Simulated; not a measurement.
InGaO₃: reading a single point

```
O Ga In
1.0
     1.64051    2.84145    0.00000
    -1.64051    2.84145    0.00000
     0.00000    0.00000   11.93361
O Ga In
6 2 2
Cartesian
  -0.0002 1.8944 1.0275
  -0.0002 3.7885 6.9943
  -0.0002 1.8944 4.9393
  0.0000 3.7888 10.9061
  0.0000 0.0000 2.9834
  0.0000 0.0000 8.9502
  -0.0002 1.8944 2.9834
  -0.0002 3.7885 8.9502
  0.0000 0.0000 0.0000
  0.0000 0.0000 5.9668
```

Single point with PBE, no spin polarisation. Cutoff 420 eV, PAW datasets, 9×9×3 Γ-centred k mesh, fermi-dirac filling (width 0.1 eV).

Forces: The largest is on O2 (and as large on other atoms): 0.49 eV/Å, components (0.00, 0.00, 0.49). It makes 0° with the line to a nearest neighbour, Ga8 at 1.96 Å, pointing towards it.
Electronic structure: The gap is 1.92 eV, indirect (the least direct gap found is 2.16 eV). A semilocal functional usually gives too small a gap.
Formation energy: -1.65 eV an atom against the elements' usual phases (free molecules for gases, crystals otherwise, with no correction for O₂ or N₂), so it is bound against them; other compounds may still compete. Relaxing would lower it.
Contacts: O–Ga at 1.89 Å: least valence density 0.71 e/Å³ and ELF 0.28 there. O–In at 2.15 Å: least valence density 0.53 e/Å³ and ELF 0.16 there. These are pseudo-fields; inside the PAW spheres they differ from the all-electron ones.
Stress: The pressure is 14.9 GPa (compression positive), so with the atoms held at these fractions the cell would first expand. The principal stresses 12.9, 15.9, 15.9 GPa differ, so its shape would change too.

Origin: a database entry at a rescaled volume. Caveats: atoms or cell far from equilibrium.

The run behind this (10 atoms in its input) took 90 s of wall time on one thread (processor not recorded). The program was a development build.
